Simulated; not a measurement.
The calculation used DFT PBE, scalar-relativistic, plane waves, PAW. All cells share a 420 eV cutoff and Γ-centred k meshes spaced at most about 0.3 Å⁻¹ (about 0.25 or finer for metals, 2π included). No spin polarisation.

Each guess is relaxed in cell and atoms at zero pressure, on a coarse mesh first where it starts far from rest and then on a converged one. The steps can't lower the symmetry of the start, but it can rise. Energies are static (0 K, no zero-point motion).

This guess for LaIr₂ isn't its lowest structure:

```cif
data_structure
_symmetry_space_group_name_H-M 'P6/mmm'
_symmetry_Int_Tables_number 191
_cell_length_a 3.7225
_cell_length_b 3.7225
_cell_length_c 4.3139
_cell_angle_alpha 90.000
_cell_angle_beta 90.000
_cell_angle_gamma 120.000
_cell_volume 51.77
loop_
_atom_site_label
_atom_site_type_symbol
_atom_site_symmetry_multiplicity
_atom_site_Wyckoff_symbol
_atom_site_fract_x
_atom_site_fract_y
_atom_site_fract_z
_atom_site_occupancy
La1 La 1 a 0.00000 0.00000 0.00000 1
Ir1 Ir 2 d 0.33333 0.66667 0.50000 1
```

Question: Where does the relaxation end?

Answer: P6/mmm at 17.3 Å³/atom → P6/mmm (AlB2 type) at 22.9 Å³/atom. Conventional cell: a = 4.315 Å, c = 4.253 Å. La has 12 Ir at 3.28 Å and 8 La at 4.25–4.32 Å; Ir has 3 Ir at 2.49 Å and 6 La at 3.28 Å.

Space group P6/mmm (No. 191). a = 4.315 Å, b = 4.315 Å, c = 4.253 Å, α = 90.00°, β = 90.00°, γ = 120.00°
```json
{"atom": "La", "site": "1a", "symmetry": "6/mmm", "x": "0.0000", "y": "0.0000", "z": "0.0000"}
{"atom": "Ir", "site": "2d", "symmetry": "-6m2", "x": "0.3333", "y": "0.6667", "z": "0.5000"}
```

Question: Compare it with the lowest LaIr₂ structure at this level.

Answer: It lies 179 meV/atom above the lowest of the 3 forms computed, a structure that the Crystallography Open Database (COD) lists, of the cubic Laves (C15) type. Space group Fd-3m (No. 227), cubic, a = 7.739 Å. Around La lie 12 Ir at 3.21 Å and 4 La at 3.35 Å; Ir is surrounded by 6 Ir at 2.74 Å and 6 La at 3.21 Å. That form has 19.3 Å³/atom and no gap on its mesh, nor has the guess's end. Counting all near atoms (those within 1.25 times the shortest distance at each site; a plus sign parts nearer from farther groups), the guess's end has La 12, Ir 3 and the lowest form has La 16, Ir 6+6.

Spin–orbit coupling, which can matter for Ir, is left out. Some structure types and database cells were kept out of the candidates from the start, so a known form may be missing.
